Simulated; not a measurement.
**NiS: checking an input**

NiS is taken as a measured crystal structure (space group R3m), 6 atoms in the cell. Source: COD entry 9004078, which need not be the ambient phase.

Theory: DFT, r2SCAN, PAW, plane waves, scalar-relativistic.

```yaml
crystal:
  lattice:
    - [4.80354942, 2.77333055, 1.0478]
    - [-4.80354942, 2.77333055, 1.0478]
    - [0.0, -5.54666111, 1.0478]
  atoms:
    - { symbol: Ni, position: [0.38771, 0.65096, 0.38771], spin: 2.0 }
    - { symbol: Ni, position: [0.38771, 0.38771, 0.65096], spin: 2.0 }
    - { symbol: Ni, position: [0.65096, 0.38771, 0.38771], spin: 2.0 }
    - { symbol: S, position: [0.11224, 0.77552, 0.11224] }
    - { symbol: S, position: [0.11224, 0.11224, 0.77552] }
    - { symbol: S, position: [0.77552, 0.11224, 0.11224] }
magnetization:
  spin_polarized: true
hamiltonian:
  xc: r2scan
  pseudopotentials: { kind: paw }
basis:
  ecutwfc: 500
kpoints:
  mp_grid: { grid: [5, 5, 5] }
scf:
  occupations: { method: fixed }
  lower_state_search: "off"
  max_iter: 60
output:
  forces: true
  stress: true
```

r2SCAN tends to overstate moments and magnetic energies in itinerant metals. Only one magnetic start was run, with no search, so the state need not be the lowest.

Launched as:
```sh
dft run input.yaml --threads 2 --pin off --max-ram 5120MiB --backend cpu --events-out ev --progress --plain --runs-dir out
```

Machine: 2 threads of Arm Neoverse V2 (shared host).

Q: Does the program run this input?

A: No, it refuses it: inconsistent input (scf.occupations.method, magnetization): a σ = 0 step fill (method: fixed, or a smearing width below the step floor) with no hard lock on the total moment puts the same N_el/2 bands in each spin channel, which gives a total moment of zero, but the starting moments sum to +6.0000 μB; make the starting moments (crystal.atoms[].spin / magnetization.per_species / magnetization.initial_magnetization) sum to zero, or set magnetization.spin_locking.lock_magnetization: hard with an even integer magnetization.initial_magnetization, or use a smearing method with a finite width, such as fermi_dirac

Q: What has to change?

A: The setting at fault is “fixed occupations”: with Fermi–Dirac smearing of 0.05 eV and the automatic number of bands the same cell converges in 25 iterations, non-magnetic, no gap on the k-mesh. Changes that cure it: Fermi–Dirac smearing of 0.1 eV (24 iterations, free energy shifted by -4.8 meV/atom, zero-width estimate shifted by +0.1 meV/atom, forces change by up to 0.007 eV/Å, pressure -3.5 GPa against -3.6).
